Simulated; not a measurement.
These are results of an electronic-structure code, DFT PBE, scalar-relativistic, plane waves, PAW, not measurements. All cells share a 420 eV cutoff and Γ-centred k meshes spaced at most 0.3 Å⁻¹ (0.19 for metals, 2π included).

Temperature and zero-point effects are left out. Only the structures computed here compete, so a lower one can exist. The k mesh leaves about 4 meV/atom of noise in metals. Spin–orbit coupling is left out. No run is spin-polarised.

28 distinct structures were compared, and only named types are asked about.

(1) Which is lower for Bi, the lonsdaleite or the simple hexagonal structure, and by how much?

(2) Which is lower for Bi, the grey arsenic (A7) or the simple hexagonal structure, and by how much?

(3) Which is lower for Bi, the grey arsenic (A7) or the beta-tin structure, and by how much?

Answers

(1) The simple hexagonal structure, by 10 meV/atom. It takes 33.7 Å³/atom against 46.2.

(2) The grey arsenic (A7) structure, by 67 meV/atom. It takes 37.1 Å³/atom against 33.7.

(3) The grey arsenic (A7) structure, by 41 meV/atom. It takes 37.1 Å³/atom against 34.0.

Timing: 48 of the runs behind this (PBE cell relaxation) took 7 s to 29 min of wall time each (median 1.8 min), on 1 to 4 threads of Arm Neoverse V1 or Arm Neoverse V2 (where recorded). Some hosts were shared, so the times are rough. The program was a development build.
